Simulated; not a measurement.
**A run on SiO₂ that went wrong**

Someone meant to compute SiO₂ with PBE, plane waves and PAW and wrote this input.

```yaml
crystal:
  lattice:
    - [4.2573816869, -2.4585013378, 0.0]
    - [4.2573816869, 2.4585013378, 0.0]
    - [0.0, 0.0, 5.407]
  atoms:
    - { symbol: Si, position: [0.4701, 0.0, 0.1667] }
    - { symbol: Si, position: [0.52995, 0.47005, 0.5] }
    - { symbol: Si, position: [0.0, 0.5299, 0.8333] }
    - { symbol: O, position: [0.2671, 0.5861, 0.7147] }
    - { symbol: O, position: [0.8536, 0.4137, 0.6193] }
    - { symbol: O, position: [0.5863, 0.1464, 0.3807] }
    - { symbol: O, position: [0.146, 0.2679, 0.0493] }
    - { symbol: O, position: [0.4139, 0.7329, 0.2853] }
    - { symbol: O, position: [0.7321, 0.854, 0.9507] }
basis:
  ecutwfc: 420
kpoints:
  mp_grid: { grid: [6, 6, 4] }
hamiltonian:
  xc: pbe
scf:
  occupations: { method: gaussian, width: 0.02 }
  max_iter: 1
output:
  forces: true
  stress: true
  eigenvalues: true
```

Command:

```bash
dft run input.yaml --threads 2 --pin off --max-ram 5120MiB --backend cpu --events-out ev --progress --plain --runs-dir out
```

The program printed (HF is the Harris–Foulkes energy, dr2 the density residual in eV):

```text
Pseudopotential: Si, paw, valence charge 4, recommended cutoff 420 eV (normal)
Pseudopotential: O, paw, valence charge 6, recommended cutoff 420 eV (normal)
Crystal: 9 atoms, lattice volume = 113.188 Å³
Basis set: ecut = 420 eV, 2209 PW (Γ), exchange–correlation on 72×72×80 points (8 copies of the dense FFT grid, shifted against one another)
Bands: 33, of which v1, the nominal top of the filled ones, is band 24 counted from 1 (23 counted from 0)
Symmetry: 2 space group operations
Space group: C2 (ITA 5), of the structure as read, at distance tolerance 4.8e-5 Å
k-points: 47 of 144 (time reversal used)
Initial density: superposition of atomic densities, corrected by the library's trained network
SCF iter   1: HF=-5322.120106 eV  Δρ=1.23e-3  dr2=8.17e-4
Error: did not converge after 1 iterations: dr2 = 8.17e-4 (threshold 1.00e-7), under the density mixer `msr1`, which `scf.mixing.algorithm: auto` chose by the deck's other keys (type `scf.mixing.algorithm: msr1` to keep it); raise `scf.max_iter`, which need not help a stalled SCF …
```

Question: Why did this happen?

Answer: The fault is too few SCF iterations allowed. The limit came before the density residual met its threshold. The cure is a higher or no limit.

Fix:

```diff
 scf:
-  max_iter: 1
```

With the mended input the run converges and gives a pressure of 6.99 GPa, a largest force of 0.414 eV/Å.

Time of the mended run: 20 s on 2 threads of Intel(R) Xeon(R) Processor @ 2.50GHz (Skylake/Cascade Lake), with other jobs on the host, peak memory 0.45 GiB.